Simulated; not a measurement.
## Barrier of one jump, B in AlP

The calculation used an electronic-structure code, DFT PBEsol, scalar-relativistic, plane waves, PAW. Run with 420 eV cutoff, 2×2×2 k-mesh, shifted by half a step, Gaussian smearing of 0.02 eV, no spin polarisation.

In a supercell of 32 host sites with charge +1, interstitial B hops to an equivalent place, moving 1.38 Å between the relaxed ends. Climbing-image nudged elastic band at fixed cell with images 0 (start) to 4 (end), the path measured over all atoms, converged to 0.05 eV/Å; the order of the saddle wasn't checked, and the small cell leaves errors of about a tenth of an eV.

Start:

```yaml
crystal:
  lattice:
    - [5.47113, -5.47113, -5.47113]
    - [-5.47113, -5.47113, 5.47113]
    - [-5.47113, 5.47113, -5.47113]
  atoms:
    - { symbol: Al, position: [0.24020, 0.24021, 0.47348] }
    - { symbol: Al, position: [0.24026, 0.47353, 0.24026] }
    - { symbol: Al, position: [0.25386, 0.74993, 0.00467] }
    - { symbol: Al, position: [0.00467, 0.25384, 0.74992] }
    - { symbol: Al, position: [0.25386, 0.00467, 0.74992] }
    - { symbol: Al, position: [0.99029, 0.50007, 0.50008] }
    - { symbol: Al, position: [0.00467, 0.74992, 0.25383] }
    - { symbol: Al, position: [0.74993, 0.25385, 0.00468] }
    - { symbol: Al, position: [0.91235, 0.91234, 0.91234] }
    - { symbol: Al, position: [0.76006, 0.48925, 0.76001] }
    - { symbol: Al, position: [0.76004, 0.76003, 0.48924] }
    - { symbol: Al, position: [0.47351, 0.24025, 0.24024] }
    - { symbol: Al, position: [0.74992, 0.00468, 0.25384] }
    - { symbol: Al, position: [0.50007, 0.50007, 0.99026] }
    - { symbol: Al, position: [0.48927, 0.76006, 0.76002] }
    - { symbol: Al, position: [0.50007, 0.99028, 0.50008] }
    - { symbol: P, position: [0.00098, 0.25425, 0.50022] }
    - { symbol: P, position: [0.00099, 0.50022, 0.25426] }
    - { symbol: P, position: [0.00238, 0.73957, 0.00237] }
    - { symbol: P, position: [0.74902, 0.23607, 0.74901] }
    - { symbol: P, position: [0.00238, 0.00237, 0.73956] }
    - { symbol: P, position: [0.72441, 0.49780, 0.49778] }
    - { symbol: P, position: [0.74901, 0.74902, 0.23605] }
    - { symbol: P, position: [0.50023, 0.25426, 0.00098] }
    - { symbol: P, position: [0.73959, 0.00238, 0.00238] }
    - { symbol: P, position: [0.49781, 0.49779, 0.72437] }
    - { symbol: P, position: [0.49781, 0.72441, 0.49778] }
    - { symbol: P, position: [0.20505, 0.20505, 0.20504] }
    - { symbol: P, position: [0.50022, 0.00099, 0.25426] }
    - { symbol: P, position: [0.25425, 0.50022, 0.00098] }
    - { symbol: P, position: [0.23609, 0.74902, 0.74901] }
    - { symbol: P, position: [0.25424, 0.00099, 0.50021] }
    - { symbol: B, position: [0.66074, 0.66074, 0.66073] }
```

Atom 33 jumps to (-4.592, -4.592, -3.615) Å.

**Question.** Give the energy along the band and the structure at its top.

**Answer.**
```
image path (Å) E − E(0) (eV) B x (Å) B y (Å) B z (Å) force on B (eV/Å)
    0      0.00          0.000   -3.615   -3.615   -3.615               0.00
    1      0.59          0.087   -3.809   -3.809   -3.596               0.20
    2      1.17          0.176   -4.103   -4.103   -3.573               0.02
    3      1.76          0.087   -4.397   -4.397   -3.596               0.20
    4      2.35          0.000   -4.592   -4.592   -3.615               0.00
```

Barrier 0.18 eV. Image 2:
```yaml
crystal:
  lattice:
    - [5.47113, -5.47113, -5.47113]
    - [-5.47113, -5.47113, 5.47113]
    - [-5.47113, 5.47113, -5.47113]
  atoms:
    - { symbol: Al, position: [0.24413, 0.24388, 0.49000] }
    - { symbol: Al, position: [0.25039, 0.49204, 0.25039] }
    - { symbol: Al, position: [0.25115, 0.75000, 0.00472] }
    - { symbol: Al, position: [0.99612, 0.25611, 0.75024] }
    - { symbol: Al, position: [0.24808, 0.00485, 0.74956] }
    - { symbol: Al, position: [0.99323, 0.49515, 0.49471] }
    - { symbol: Al, position: [0.00472, 0.75000, 0.25115] }
    - { symbol: Al, position: [0.75024, 0.25612, 0.99612] }
    - { symbol: Al, position: [0.97967, 0.97981, 0.97967] }
    - { symbol: Al, position: [0.74986, 0.52019, 0.74986] }
    - { symbol: Al, position: [0.76083, 0.75000, 0.47867] }
    - { symbol: Al, position: [0.49000, 0.24388, 0.24412] }
    - { symbol: Al, position: [0.74956, 0.00485, 0.24808] }
    - { symbol: Al, position: [0.49471, 0.49515, 0.99322] }
    - { symbol: Al, position: [0.47867, 0.75000, 0.76083] }
    - { symbol: Al, position: [0.50834, 0.00795, 0.50834] }
    - { symbol: P, position: [0.99935, 0.25000, 0.49934] }
    - { symbol: P, position: [0.00331, 0.50055, 0.25134] }
    - { symbol: P, position: [0.00408, 0.75000, 0.00408] }
    - { symbol: P, position: [0.75023, 0.26469, 0.75023] }
    - { symbol: P, position: [0.99303, 0.00160, 0.74123] }
    - { symbol: P, position: [0.74143, 0.49839, 0.48963] }
    - { symbol: P, position: [0.74850, 0.75000, 0.23126] }
    - { symbol: P, position: [0.49935, 0.25000, 0.99934] }
    - { symbol: P, position: [0.74123, 0.00160, 0.99303] }
    - { symbol: P, position: [0.48963, 0.49839, 0.74142] }
    - { symbol: P, position: [0.51088, 0.75000, 0.51087] }
    - { symbol: P, position: [0.23554, 0.23531, 0.23554] }
    - { symbol: P, position: [0.50079, 0.99945, 0.25275] }
    - { symbol: P, position: [0.25134, 0.50055, 0.00330] }
    - { symbol: P, position: [0.23126, 0.75000, 0.74849] }
    - { symbol: P, position: [0.25276, 0.99945, 0.50079] }
    - { symbol: B, position: [0.70154, 0.75000, 0.70154] }
```

Cost: 1 run of about 6.3 core-minutes, on Intel Xeon Platinum 8259CL (Skylake/Cascade Lake) (shared hosts).